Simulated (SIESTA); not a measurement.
The system is Au.

```
Au
1.0
     0.00000    2.03500    2.03500
     2.03500    0.00000    2.03500
     2.03500    2.03500    0.00000
Au
1
Direct
  0.00000 0.00000 0.00000
```

Base run:

```yaml
Program: SIESTA 5.4.2
Functional: PBEsol
Potentials_or_basis: PseudoDojo 0.4 standard (PBEsol files)
Basis: SZP (energy shift 0.003 Ry)
Grid_cutoff: 800 Ry
Energy_shift: 0.003 Ry
k_mesh: 11 × 11 × 11
Occupations: fermi-dirac, width 0.05 eV
Spin: no spin polarisation
```

Its results: band gap on the k mesh none (metal or under the smearing width); pressure -1.2 GPa.

Problem. After a change of settings the same cell gave: band gap on the k mesh none (metal or under the smearing width); pressure 30.3 GPa. Which change was it?
A. basis from SZP (energy shift 0.003 Ry) to DZP (energy shift 0.003 Ry; two zetas on semicore shells)
B. basis from SZP (energy shift 0.003 Ry) to DZ (energy shift 0.003 Ry; two zetas on semicore shells)
C. basis from SZP (energy shift 0.003 Ry) to TZDP (energy shift 0.003 Ry; two zetas on semicore shells)
D. basis from SZP (energy shift 0.003 Ry) to SZ (energy shift 0.003 Ry)

Solution. D.

Caveats: short orbitals over semicore shells can move pressures by several GPa; spin-orbit coupling is left out, which moves the levels of the heavy elements; the basis of atomic orbitals isn't converged, which shifts pressures, moduli and gaps; the basis has no polarisation orbitals (some runs); the pressure on the cell as given is tens of GPa (some runs).

Run times: 6 timed runs behind this (PBEsol band structure) took 3.5 to 29 s of wall time each (median 12 s), on one thread of Arm Neoverse V1. Launch command of the longest: `siesta < Au.fdf > Au.out 2>&1`. The hosts were shared, so the times are rough.
